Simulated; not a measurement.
## How the vibrations of ZrN change with volume

These are results of DFT PBEsol, scalar-relativistic, plane waves, PAW, not measurements. Cutoff 420 eV, 16×16×16 k-points (Γ-centred), Fermi-Dirac smearing of 0.15 eV. No spin polarisation. Phonons by linear response, acoustic sum rule imposed.

The cell, relaxed at this level:
```yaml
crystal:
  lattice:
    - [0.00000, 2.27654, 2.27654]
    - [2.27654, 0.00000, 2.27654]
    - [2.27654, 2.27654, 0.00000]
  atoms:
    - { symbol: Zr, position: [0.00000, 0.00000, 0.00000] }
    - { symbol: N, position: [0.50000, 0.50000, 0.50000] }
```

In a metal, frequencies depend on the k mesh and the smearing, soft modes most.

Cells at 0.98 and 1.02 times the equilibrium volume were relaxed in shape and atoms as far as symmetry leaves them free; γ = −d ln ν / d ln V, modes matched by rank.

Question: Give the optical frequencies at Γ (cm⁻¹) at the three volumes and the mode Grüneisen parameters.

Answer:
```tsv
0.98 V	V	1.02 V	γ	degeneracy
519	499	479	1.97	3
```

Question: What pressures hold the two strained cells, and what bulk modulus follows?

Answer: 5.66 GPa at 0.98 V and -5.09 GPa at 1.02 V, so B = −dP/d ln V ≈ 269 GPa.

Time and hardware: 6 of the runs behind this took 1.3 to 14 s of wall time each (median 13 s), on one thread of AMD EPYC 9R45 (Zen 5) or Intel Xeon Platinum 8259CL (Skylake/Cascade Lake). The hosts were shared, and the program was a development build.
